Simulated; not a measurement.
A point defect in BN

Level of theory: DFT PBE, scalar-relativistic, plane waves, PAW. Run with 420 eV cutoff, 2×2×2 k-mesh, Gaussian smearing of 0.01 eV, collinear spin.

Host crystal, relaxed:

```
B N
1.0
     2.51218    0.00000    0.00000
    -1.25609    2.17561    0.00000
     0.00000    0.00000    8.34316
B N
2 2
Direct
  0.33333 0.66667 0.25000
  0.66667 0.33333 0.75000
  0.33333 0.66667 0.75000
  0.66667 0.33333 0.25000
```

Supercell of 48 atoms, rows in host cell vectors: 0 0 1; 2 -2 0; 2 4 0. Atoms relax at the host's cell, keeping the symmetry that the supercell leaves at the site. The cell is small, so energies carry finite-size errors of tenths of an eV. The host's Kohn–Sham gap is 4.40 eV. Atoms are taken from and returned to the elements' standard states. Charged cells are corrected for image charges with the computed static dielectric tensor (mean 4.4) and aligned with the host's potential at far atoms (alignment terms reach 0.40 eV; the program doubts the alignment in some charges, where it is up to 0.40 eV). No band-filling term is added, and the Fermi level counts from the host's valence band top.

The defect is a foreign atom on a B site at (0.333, 0.667, 0.250) of the host cell.

```tsv
charge	E_f at the valence band top (eV)	over the neutral state (eV)	moment (μB)	largest move (Å)	atoms near the site
+1	6.37	-1.01	3.00	0.24	3 N at 1.69 Å
0	7.38	0.00	2.00	0.24	3 N at 1.69 Å
-1	11.22	3.84	3.00	0.28	3 N at 1.73 Å
```

Among the charges computed the stable one is +1 at the valence band top, changing to 0 at 1.01 eV, changing to -1 at 3.84 eV. In charge -1 the cell has partly filled bands: a level of the defect may be part filled, the carrier may sit in the host's bands, or levels may cross between the k points, so transitions that involve it are doubtful.

Question: Which element is it? Judge by the nearest distance in charge 0 and covalent radii.
A. Mn
B. Hf
C. V
D. Mo
E. Nb

Answer: A. The nearest neighbour is N at 1.69 Å, and the summed covalent radii with N are 2.46 Å for Hf, 2.10 Å for Mn, 2.25 Å for Mo, 2.35 Å for Nb, 2.24 Å for V, so Mn fits best. Bonds can miss such sums by a tenth of an ångström or more.

Cost: 7 of the runs behind this (inputs of 2 to 48 atoms) needed 0.82 s to 2 min of wall time each (median 86 s), on 1 to 10 threads of various Arm Neoverse and Intel Xeon processors (where recorded). Of these: PBE single point, 2.5 s on 4 threads; PBE relaxation (3 runs), 86 s to 2 min each on 4 threads. Launch command of the longest: `dft run input.yaml --threads 4 --pin off --max-ram 6144MiB --backend cpu --events-out ev --progress --plain --runs-dir out`. This isn't a like-for-like benchmark. Some machines were shared, so the times are rough. The program was a development build.
